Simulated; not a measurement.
**Li3Al: what symmetry allows forces and stress to be**

```yaml
crystal:
  lattice:
    - [-2.03334, 1.95105, 4.42876]
    - [2.03334, -1.98390, 4.44343]
    - [2.03334, 1.98390, -4.44343]
  atoms:
    - { symbol: Li, position: [0.73827, 0.24728, 0.49099] }
    - { symbol: Li, position: [0.26173, 0.75272, 0.50901] }
    - { symbol: Li, position: [0.50000, 0.50000, 0.00000] }
    - { symbol: Al, position: [0.00000, 0.00000, 0.00000] }
```

Computed with DFT PBE, scalar-relativistic, plane waves, PAW.

Cutoff 420 eV; k points 14×14×14 on the computed 4-atom cell (Γ-centred); Gaussian smearing, width 0.10 eV; no spin polarisation.

This distorted cell has space group C2/m, with 4 operations.

Question: Without a calculation: in which directions can each atom feel a force?

Answer: A force must be left unchanged by every operation that keeps its atom in place, so it lies in the space that those operations leave fixed. Atoms that the group maps onto each other feel forces of one size.
| atom | site symmetry | operations at the site | equivalent to atom | allowed force (Cartesian) |
| --- | --- | --- | --- | --- |
| Li1 | m | 2 | 1 | in the plane normal to (1.00, 0.00, 0.00) |
| Li2 | m | 2 | 1 | in the plane normal to (1.00, 0.00, 0.00) |
| Li3 | 2/m | 4 | 3 | none |
| Al4 | 2/m | 4 | 4 | none |

That leaves 2 independent force components of 12. A relaxation in this cell that keeps the symmetry moves the atoms in these directions alone.

Question: And the stress tensor?

Answer: It must be invariant under the point group, which leaves 4 independent components: xz, xy vanish.

Question: Do the computed values obey this?

Answer: Yes. Forces (eV/Å):
```
Li1  0.000  0.110  0.050
Li2  0.000 -0.110 -0.050
Li3  0.000  0.000  0.000
Al4  0.000  0.000  0.000
```

Stress (GPa, compression positive, xx yy zz yz xz xy): -1.09 -1.08 -1.55 0.19 0.00 0.00. The program imposes the same operations on density, forces and stress, so this confirms the analysis and is no independent test of the calculation.

Cost: the PBE single point behind this (4 atoms in its input) took 12 s of wall time on one thread (processor not recorded). Launch command: `dft run input.yaml --threads 1 --pin off --max-ram 1331MiB --backend cpu --events-out ev --progress --plain --runs-dir out`. The program was a development build.
